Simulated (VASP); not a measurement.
TeO2:

```
Te O
1.0
     4.81561    0.00000    0.00000
     0.00000    4.81561    0.00000
     0.00000    0.00000    7.43916
Te O
4 8
Direct
  0.98269 0.98269 0.50000
  0.51731 0.48269 0.75000
  0.48269 0.51731 0.25000
  0.01731 0.01731 0.00000
  0.75093 0.85825 0.30628
  0.24907 0.14175 0.80628
  0.85825 0.75093 0.69372
  0.35825 0.74907 0.05628
  0.14175 0.24907 0.19372
  0.25093 0.64175 0.44372
  0.74907 0.35825 0.94372
  0.64175 0.25093 0.55628
```

The cell is a database's computed one.

Base run:

| Item | Value |
| --- | --- |
| Program | VASP 6.6.1 |
| Functional | PBEsol |
| Potentials or basis | VASP PAW PBE potentials, release 64 (Te, O) |
| Cutoff | 520 eV |
| k mesh | 6 × 6 × 4 |
| Occupations | gaussian, width 0.02 eV |
| Spin | no spin polarisation |

Its results: band gap on the k mesh 2.92 eV, indirect (least direct gap 2.96 eV); pressure 0.2 GPa; largest force 0.006 eV/Å.

**Question.** The run is repeated on the same cell with these changes: potentials or basis from VASP PAW PBE potentials, release 64 (Te, O) to VASP PAW PBE potentials, release 64 (Te, O_h); cutoff from 520 eV to 900 eV; k mesh from 6 × 6 × 4 to 4 × 4 × 4. What comes out?

**Answer.** Band gap on the k mesh 2.88 eV, indirect (least direct gap 2.93 eV); pressure -0.4 GPa; largest force 0.055 eV/Å.

Caveats: the PAW data sets were made with another functional, which shifts forces and pressure a little; spin-orbit coupling is left out, which moves the levels of the heavy elements; the cutoff is under 1.25 times the usual one of these potentials, so pressure, stress and relaxed cells hold a basis-set (Pulay) error (some runs).

A k mesh can miss the band edges.

Timing: of two timed runs behind this (PBEsol single point; inputs of 12 atoms), the shorter needed 2.1 min of wall time and the longer 3.7 min, on one MPI rank of Intel Xeon 6975P-C (Granite Rapids). Launch command: `mpirun -np 1 vasp_std > vasp.out`. The hosts were shared with other jobs, which can slow a run.
